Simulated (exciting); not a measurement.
Wanted: the native input for an exciting sodium run.

| Item | Value |
| --- | --- |
| Task | effective masses |
| Functional | WC |
| Potentials or basis | all-electron LAPW+lo, shipped species files, valence relativity iora* |
| rgkmax | 8 |
| k mesh | 5 × 5 × 5 |
| Occupations | gaussian, width 0.05 eV |
| Spin | spin-orbit coupling, no magnetisation |
| outputlevel | normal |
| k point of the masses | [0.5, 0.5, 0.5] |
| gmaxvr (cutoff of density and potential) | 14 1/bohr |
| lmaxapw (and lmaxmat) | 10 |
| lmaxvr | 8 |
| nempty | 82 |
| Valence relativity | iora* |
| epsengy | 1e-05 Ha |
| epspot | 1e-05 Ha |
| maxscl | 60 |
| Muffin-tin radii | Au 2.3, Pd 2.3 bohr |

Crystal: PdAu3.

```
Au Pd
1.0
     4.07108    0.00000    0.00000
     0.00000    4.07108    0.00000
     0.00000    0.00000    4.07108
Au Pd
3 1
Direct
  0.50000 0.50000 0.00000
  0.50000 0.00000 0.50000
  0.00000 0.50000 0.50000
  0.00000 0.00000 0.00000
```

The cell comes from a database or a generator and needn't be the stable form of this composition.

These files were run (other wordings do the same):

input.xml

```xml
<input>
  <title>PdAu3</title>
  <structure speciespath="./" tshift="false" cartesian="true">
    <crystal scale="7.6932311258">
      <basevect>1.000000000004 0.000000000000 0.000000000000</basevect>
      <basevect>0.000000000000 1.000000000004 0.000000000000</basevect>
      <basevect>0.000000000000 0.000000000000 1.000000000004</basevect>
    </crystal>
    <species speciesfile="Au.xml" rmt="2.3">
      <atom coord="3.846615562916 3.846615562916 0.000000000000"/>
      <atom coord="3.846615562916 0.000000000000 3.846615562916"/>
      <atom coord="0.000000000000 3.846615562916 3.846615562916"/>
    </species>
    <species speciesfile="Pd.xml" rmt="2.3">
      <atom coord="0.000000000000 0.000000000000 0.000000000000"/>
    </species>
  </structure>
  <groundstate do="fromscratch" ngridk="5 5 5" rgkmax="8" gmaxvr="14" lmaxapw="10" lmaxmat="10" lmaxvr="8" stype="Gaussian" swidth="0.00183747" nempty="82" ValenceRelativity="iora*" epsengy="1e-05" epspot="1e-05" maxscl="60" outputlevel="normal">
    <libxc exchange="XC_GGA_X_WC" correlation="XC_GGA_C_PBE"/>
    <spin spinorb="true"/>
  </groundstate>
  <properties>
    <masstensor vklem="0.5 0.5 0.5" ndspem="1" deltaem="0.025"/>
  </properties>
</input>
```

Potentials or basis: all-electron LAPW+lo, shipped species files, valence relativity iora*.

Run with:

```sh
$ OMP_NUM_THREADS=1 exciting_smp
```

It gave:

| Item | Value |
| --- | --- |
| Band gap on the k mesh | none (metal or under the smearing width) |
| All electrons inside the program's atomic spheres | Au 76.74; Pd 44.25 (radii Au 2.3, Pd 2.3 bohr) |

Caveat: total energies with spin-orbit coupling aren't reliable in this program, so none is listed and the log's shouldn't be used; the masses are finite differences along the axes, which mix bands that are degenerate at the k point.

Wall time 6.2 min on 1 thread of Arm Neoverse V1, with other jobs on the host, peak memory 0.26 GiB.
